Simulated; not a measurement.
## Ti₂Co: equilibrium cell

Method: plane-wave DFT with PAW (420 eV, 500 eV for r²SCAN). Each run relaxes cell and atoms to zero pressure from this start:

```xyz
6
Lattice="0.0000 3.3650 3.3650 3.3650 0.0000 3.3650 3.3650 3.3650 0.0000" Properties=species:S:1:pos:R:3 pbc="T T T"
Ti    0.8413    0.8413    0.8413
Ti    0.8413    2.5238    2.5238
Ti    2.5238    2.5238    0.8413
Ti    2.5238    0.8413    2.5238
Co    3.3650    3.3650    3.3650
Co    5.0475    5.0475    5.0475
```

```
Γ-centred k-mesh                                : 10×10×10
occupation rule                                 : Gaussian smearing, 0.1 eV
list of starting moments (μB, in atom order)    : 0 0 0 0 0.59 0.59
check for lower electronic states after the SCF : on
```

Lengths are those of the conventional cell, space group Fd-3m.

Problem. Order by relaxed volume, smallest first.
A. LDA
B. PBEsol
C. r2SCAN
D. PBE

Solution. A (13.49 Å³/atom), B (14.16 Å³/atom), D (14.99 Å³/atom), C (15.10 Å³/atom).

```
functional a (Å) volume (Å³/atom) gap on mesh (eV)
       LDA  6.866             13.49             metal
    PBEsol  6.979             14.16             metal
       PBE  7.111             14.99             metal
    r2SCAN  7.129             15.10             metal
```

Cost: 4 runs of about 27 core-minutes in all, on Arm Neoverse V1 (shared hosts).